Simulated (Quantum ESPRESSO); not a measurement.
Crystal: HgS.

```
Hg S
1.0
     0.00000    2.79076    2.79076
     2.79076    0.00000    2.79076
     2.79076    2.79076    0.00000
Hg S
1 1
Direct
  0.00000 0.00000 0.00000
  0.50000 0.50000 0.50000
```

Measurements of this composition are mostly on another form, of space group No. 152.

Base run:

```yaml
Program: Quantum ESPRESSO 7.5
Functional: PBE
Potentials_or_basis: PseudoDojo 0.4.1 SR PBE standard
Cutoff: 898 eV
Density_cutoff: 3592 eV
k_mesh: 8 × 8 × 8
Occupations: fermi-dirac, width 0.05 eV
Spin: no spin polarisation
```

Its results: band gap on the k mesh none (metal or under the smearing width); pressure -0.8 GPa.

**Question.** The run is repeated on the same cell with these changes: functional from PBE to LDA; potentials or basis from PseudoDojo 0.4.1 SR PBE standard to PseudoDojo 0.4.1 SR LDA standard; cutoff from 898 eV to 816 eV; density cutoff from 3592 eV to 3265 eV. What comes out?

**Answer.** Band gap on the k mesh none (metal or under the smearing width); pressure -7.4 GPa.

Caveats: spin-orbit coupling is left out, which moves the levels of the heavy elements.

Wall-clock times with 2 atoms in the input: PBE band structure, 44 s; LDA band structure, 45 s. They ran on one thread of Arm Neoverse V2. This isn't a like-for-like benchmark. The hosts were shared with other jobs, which can slow a run.
